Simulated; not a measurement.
**TaP: how the free axis answers a strain**

TaP, P-6m2, a = 3.282 Å, c = 3.317 Å. The structure is a Materials Project entry; whether it is the stable form wasn't checked. The program: PBEsol, PAW, 420 eV, Γ-centred 15×15×12 mesh on 2 atoms, Gaussian smearing 0.10 eV; no spin polarisation. Series: biaxial strain in the a-b plane, c and atoms relaxed; x is the strain in per cent. y is the change of c in per cent of 3.317 Å.

| x (%) | y (%) |
| --- | --- |
| -3.0 | ? |
| -2.0 | 1.51 |
| -1.0 | 0.75 |
| 0.0 | 0.00 |
| 1.0 | -0.75 |
| 2.0 | -1.45 |
| 3.0 | -2.13 |

**Question.** Fit y = c1 x + c2 x² to the other rows, say what c1 measures, and predict the missing y.

**Answer.** Least squares on the rows shown. y = −0.7397 x + 0.009066 x². With no stress along c, c1 = −2C13/C33 = -0.740. At x = -3.0 the fit asked for gives 2.30 %. The run gave 2.30 %, the same to the digits shown.

Spin–orbit coupling is left out, which can shift energies with elements as heavy as these.

Wall-clock times with 2 atoms in the input, where recorded: PBEsol single point, 7.3 s; PBEsol cell relaxation (6 runs), 37 to 40 s each. They ran on one thread (processor not recorded). This isn't a like-for-like benchmark. The program was a development build.
